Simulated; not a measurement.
Mo3Se4 — field gradients at the nuclei

The cell is a Materials Project structure (computed, not necessarily an observed phase).

```xyz
14
Lattice="4.8432 2.7962 3.7860 -4.8432 2.7962 3.7860 0.0000 -5.5924 3.7860" Properties=species:S:1:pos:R:3 pbc="T T T"
Mo   -0.9125    1.2657    6.8674
Mo   -0.6399   -1.4231    6.8674
Mo    1.5524    0.1574    6.8674
Mo    0.9125   -1.2657    4.4905
Mo    0.6399    1.4231    4.4905
Mo   -1.5524   -0.1574    4.4905
Se    0.0000    0.0000    8.8999
Se    0.0000    0.0000    2.4580
Se    1.2264    2.7303    6.6154
Se   -2.9777   -0.3031    6.6154
Se    1.7513   -2.4273    6.6154
Se   -1.2264   -2.7303    4.7425
Se    2.9777    0.3031    4.7425
Se   -1.7513    2.4273    4.7425
```

Atom numbers follow the list; atoms alike are taken as one site, whose name carries the number of the first.

The numbers come from a DFT calculation (r2SCAN, plane waves and PAW (field gradients read without the response of the frozen cores, which leaves them typically 4 to 6 % off), scalar-relativistic, 500 eV cutoff, Γ-centred 5×5×5 k-points, Fermi–Dirac smearing 0.05 eV).

C_Q = eQV_zz/h, which is 24.18 MHz for Q = 1 b and V_zz = 10²¹ V/m²; η = (V_xx − V_yy)/V_zz.

⁹⁵Mo: I = 5/2, Q = -22.00 mb. Nuclear quadrupole moments: year-2017 set (Pyykkö).

```csv
site,atoms (order as listed),first shell,V_zz (10²¹ V/m²),η,C_Q (MHz)
Mo,"1, 2, 3, 4, 5, 6",5 Se at 2.56–2.65 Å; also 4 Mo at 2.70–2.84 Å,2.76,0.84,-1.47
Se7,"7, 8",3 Mo at 2.56 Å,-3.71,0.00,–
Se9,"9, 10, 11, 12, 13, 14",4 Mo at 2.56–2.65 Å,-8.58,0.74,–
```

An axis of threefold or higher order runs through Se7, so V_zz lies along it and η is zero.

Se has no stable isotope with a ground-state quadrupole moment in the table, so no C_Q is given.

The largest force is 0.6 eV/Å, so the atoms aren't at the calculated equilibrium and relaxing them would move these values. With no gap above 0.1 eV, as in a metal, the gradients can converge slowly in k. Without spin–orbit coupling (the program notes it for Mo) the gradients can shift by some per cent, and by up to a factor of two, as the program warns.

Cost: the run behind this (14 atoms in its input) took 75 s of wall time on one thread of AMD EPYC 9R14 (Zen 4), with a peak memory of 1.5 GiB. Command: `dft run input.yaml --threads 1 --pin off --max-ram 3072MiB --backend cpu --events-out ev --progress --plain --runs-dir out`. The host was shared, so the time is rough. The program was a development build.
